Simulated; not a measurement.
InGaN$_{2}$: energy along a strain

InGaN$_{2}$, P3m1, a = 3.354 Å, c = 5.500 Å. The structure is a Materials Project entry; whether it is the stable form wasn't checked. The program: PBEsol, PAW, 420 eV, Γ-centred 12×12×6 mesh on 4 atoms, Gaussian smearing 0.03 eV; no spin polarisation. Cell vectors (Å): 3.354 0.000 0.000; -1.677 2.904 0.000; 0.000 0.000 5.500. The cell is strained by x per cent times the pattern (0 1 0 0 0 0) in the order xx yy zz yz xz xy (engineering shears), with fractional coordinates held. y is the free energy over the start, V0 = 13.391 Å³/atom. Points with a strain past 8.5 % were computed too (5) and aren't used here.

| x (%) | y (meV/atom) |
| --- | --- |
| -7.50 | 90.84 |
| -3.75 | 20.54 |
| 0.00 | 0.00 |
| 3.75 | 16.91 |
| 7.50 | ? |

Problem. Fit y = c2 x² + c3 x³ to the other rows, get the stiffness along the pattern, and predict the missing energy.

Solution. Least squares on the rows shown. y = 1.3365 x² − 0.037045 x³. The clamped-ion stiffness p·C·p = 2 × 13.37 eV × 160.2 / 13.391 Å³ = 320 GPa, which is C22 in these axes. At x = 7.50 the fit asked for gives 59.55 meV/atom. The run gave 61.55 meV/atom, so the fit is 2.00 meV/atom too low, 2.2 % of the span of the series, against an rms of 0.13 meV/atom on the fitted rows. The row lies outside the fitted range. With a term in x⁴ added, a fit to the same known rows (none to spare) predicts 61.80 meV/atom, so most of the miss is curvature that the known rows already hold.

Cost: 10 runs of about 3.9 core-minutes in all, on Intel Xeon 6975P-C (Granite Rapids) (shared hosts).